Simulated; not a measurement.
A plane-wave DFT run (scalar-relativistic PAW potentials unless the input names others): input and command.

```yaml
crystal:
  lattice:
    - [2.7260961147, 1.5739123257, 4.6165970286]
    - [-2.7260961147, 1.5739123257, 4.6165970286]
    - [0.0, -3.1478246513, 4.6165970286]
  atoms:
    - { symbol: Zn, position: [0.3663585559, 0.3663585559, 0.3663585559] }
    - { symbol: Zn, position: [0.6336414441, 0.6336414441, 0.6336414441] }
    - { symbol: Sn, position: [0.1501688642, 0.1501688642, 0.1501688642] }
    - { symbol: Sn, position: [0.8498311358, 0.8498311358, 0.8498311358] }
    - { symbol: O, position: [0.0505505874, 0.4454694453, 0.7597792595] }
    - { symbol: O, position: [0.7597792595, 0.0505505874, 0.4454694453] }
    - { symbol: O, position: [0.4454694453, 0.7597792595, 0.0505505874] }
    - { symbol: O, position: [0.9494494126, 0.5545305547, 0.2402207405] }
    - { symbol: O, position: [0.5545305547, 0.2402207405, 0.9494494126] }
    - { symbol: O, position: [0.2402207405, 0.9494494126, 0.5545305547] }
basis:
  ecutwfc: 420
kpoints:
  mp_grid: { grid: [6, 6, 6] }
hamiltonian:
  xc: pbe
scf:
  occupations: { method: fixed }
  max_iter: 75
output:
  forces: true
  eigenvalues: true
  stress: true
```

```bash
dft run input.yaml --threads 2 --pin off --max-ram 5120MiB --backend cpu --events-out ev --progress --plain --runs-dir out
```

Abridged log:
```
Pseudopotentials: kind: paw
Pseudopotential: Zn, paw, valence charge 12, recommended cutoff 420 eV (normal)
Pseudopotential: Sn, paw, valence charge 14, recommended cutoff 420 eV (normal)
Pseudopotential: O, paw, valence charge 6, recommended cutoff 420 eV (normal)
Functional definition: PBE
Crystal: 10 atoms, lattice volume = 118.849 Å³
Basis set: ecut = 420 eV, 2307 PW (Γ), exchange–correlation on 80×80×80 points (8 copies of the dense FFT grid, shifted against one another)
Bands: 54, of which v1, the nominal top of the filled ones, is band 44 counted from 1 (43 counted from 0)
Symmetry: 6 space group operations
Space group: R-3 (ITA 148), of the structure as read, at distance tolerance 4.9e-5 Å
k-points: 40 of 216
Initial density: superposition of atomic densities (neutral atoms: chi_scale 0, normalization atom), corrected by the library's trained network
Initial wavefunctions: pseudopotential atomic-orbital guess
Functional: x = pbe(κ = 0.804, μ = 0.21951497), c = pbe(β = 0.06672455)
SCF iter   1: F=—  HF=-22091.004506 eV  |F-HF|=—  |Δ(HF+E_count)|=         —  Δρ=1.37e-3  dr2=1.14e-3  ethr=1.77e-3  ⟨swp⟩=5.0  Hψ=7428  notcnv=0  defer=320
SCF iter   2: F=—  HF=-22091.007904 eV  |F-HF|=—  |Δ(HF+E_count)|=   3.40e-3  Δρ=6.36e-4  dr2=2.14e-4  ethr=1.30e-6  ⟨swp⟩=2.5  Hψ=4398  notcnv=0  defer=320
SCF iter   3: F=—  HF=-22091.008252 eV  |F-HF|=—  |Δ(HF+E_count)|=   3.48e-4  Δρ=2.68e-4  dr2=4.90e-5  ethr=2.44e-7  ⟨swp⟩=3.0  Hψ=4325  notcnv=0  defer=239
automatic band count: iteration 3 solves 52 bands in place of 54: the levels show a gap, and the empty bands left out lie too high to hold charge; the band table lists the bands solved (type scf.n_extra_bands for more)
SCF iter   4: F=—  HF=-22091.008317 eV  |F-HF|=—  |Δ(HF+E_count)|=   6.54e-5  Δρ=8.74e-5  dr2=7.66e-6  ethr=5.57e-8  ⟨swp⟩=2.0  Hψ=3103  notcnv=0  defer=160
SCF iter   5: F=—  HF=-22091.008315 eV  |F-HF|=—  |Δ(HF+E_count)|=   1.91e-6  Δρ=3.72e-5  dr2=1.90e-6  ethr=8.71e-9  ⟨swp⟩=2.0  Hψ=3072  notcnv=0  defer=164
SCF iter   6: F=—  HF=-22091.008316 eV  |F-HF|=—  |Δ(HF+E_count)|=   9.80e-7  Δρ=1.18e-5  dr2=2.50e-7  ethr=2.16e-9  ⟨swp⟩=2.0  Hψ=3084  notcnv=0  defer=171
SCF iter   7: F=-22091.008316 eV  HF=-22091.008316 eV  |F-HF|=1.17e-8  |Δ(HF+E_count)|=   1.65e-7  Δρ=3.70e-6  dr2=1.86e-8  ethr=1.14e-10  ⟨swp⟩=12.3  Hψ=10374  notcnv=0
SCF 1 converged in 7 iterations: F = -22091.008316 eV  dr2 = 1.86e-8
SCF converged after 7 iterations
Free energy (F): -22091.008316 eV
Harris-Foulkes:  -22091.008316 eV  (|F-HF|=1.17e-8)
Internal energy: -22091.008316 eV  (E = F + TS)
E sigma→0 (E₀):  -22091.008316 eV
Fermi energy:    8.306617 eV
--- Forces (eV/Å), atoms counted from 1 ---
  atom   1  Zn     0.00000000     0.00000000     0.19494535
  atom   2  Zn     0.00000000     0.00000000    -0.19494535
  atom   3  Sn     0.00000000     0.00000000    -0.25933763
  atom   4  Sn     0.00000000     0.00000000     0.25933763
  atom   5  O      0.05175139     0.01288744    -0.11681460
  atom   6  O     -0.03703654     0.03837430    -0.11681460
  atom   7  O     -0.01471485    -0.05126174    -0.11681460
  atom   8  O     -0.05175139    -0.01288744     0.11681460
  atom   9  O      0.01471485     0.05126174     0.11681460
  atom  10  O      0.03703654    -0.03837430     0.11681460
--- Stress (GPa, compression-positive) ---
       -3.544030       0.000000       0.000000
        0.000000      -3.544030       0.000000
        0.000000       0.000000       4.442047
  P = ⅓ Tr σ = -0.8820 GPa (-8.820 kbar)
```

One setting here is unusual or wrong in general: fixed occupations typed without regard to the gap (scf.occupations: {"method": "gaussian", "width": 0.05} → {"method": "fixed"}). For this cell it did little harm to the result: the run converged in 7 SCF iterations (reference: 7) with an energy at zero smearing within 0.01 meV/atom of the reference's, pressure -0.88 GPa, largest force 0.259 eV/Å, gap on the mesh 1.23 eV. A reference run from the same start on usual settings converged with pressure -0.88 GPa, largest force 0.259 eV/Å, gap on the mesh 1.23 eV.

Time: 8.1 s on 2 threads of Intel(R) Xeon(R) Processor @ 2.70GHz (shared host), peak memory 0.55 GiB.